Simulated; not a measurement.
Runs of the program on IrO2. Symmetry: Pa-3, No. 205, cubic system. Conventional cell: a = 4.903 Å, b = 4.903 Å, c = 4.903 Å, α = 90.00°, β = 90.00°, γ = 90.00°. Around Ir (site symmetry -3) lie 6 O at 2.01 Å. Around O (site symmetry 3) lie 3 Ir at 2.01 Å. Measurements of this composition are mostly on another form, of space group No. 136.

```csv
task,level,cell,k mesh,smearing,target pressure (GPa),points for each segment of the path,gap on the mesh (eV),pressure (GPa),largest force (eV/Å)
single point,PBE,strained by +4 %,5 × 5 × 5,fermi-dirac 0.05 eV,-,-,none,(b),0.26
single point,PBE,as given,6 × 6 × 6,gaussian 0.011 eV,-,-,none,(a),0.03
relaxation of cell and atoms,LDA,relaxed to 30 GPa,5 × 5 × 5,fermi-dirac 0.05 eV,30,-,none,30.0,-
band structure,PBE,as given,6 × 6 × 6,fermi-dirac 0.05 eV,-,10,none,2.9,0.04
```

Alike in all rows: potentials or basis built-in PAW; no spin polarisation; cutoff (eV) 420.

Q: Fill in the values left out.

A: (a) 2.8; (b) 3.4.

Caveats: the plane-wave basis is chosen anew once the cell has moved, so the energies of steps on either side of that aren't comparable (some runs); the PAW data sets come from PBE, with cores solved anew for the run's functional, which leaves a small shift of forces and pressure (some runs); spin-orbit coupling is left out, which moves the levels of the heavy elements (some runs).

A k mesh can miss the band edges, and the runs leave out spin-orbit coupling on Ir.

A gap of «none» marks a metal or a gap under the smearing width.

Wall time of the runs with 12 atoms in the input: PBE single point (2 runs), 2.3 to 4.8 s each; PBE band structure, 7.5 s; LDA cell relaxation, 9.7 s. They ran on 4 threads of Arm Neoverse V2 or Intel Xeon Platinum 8375C (Ice Lake). Launch command: `dft run input.yaml --threads 4 --pin off --max-ram 11264MiB --backend cpu --events-out ev --progress --plain --runs-dir out`. This isn't a like-for-like benchmark. The hosts were shared with other jobs. The program was a development build.
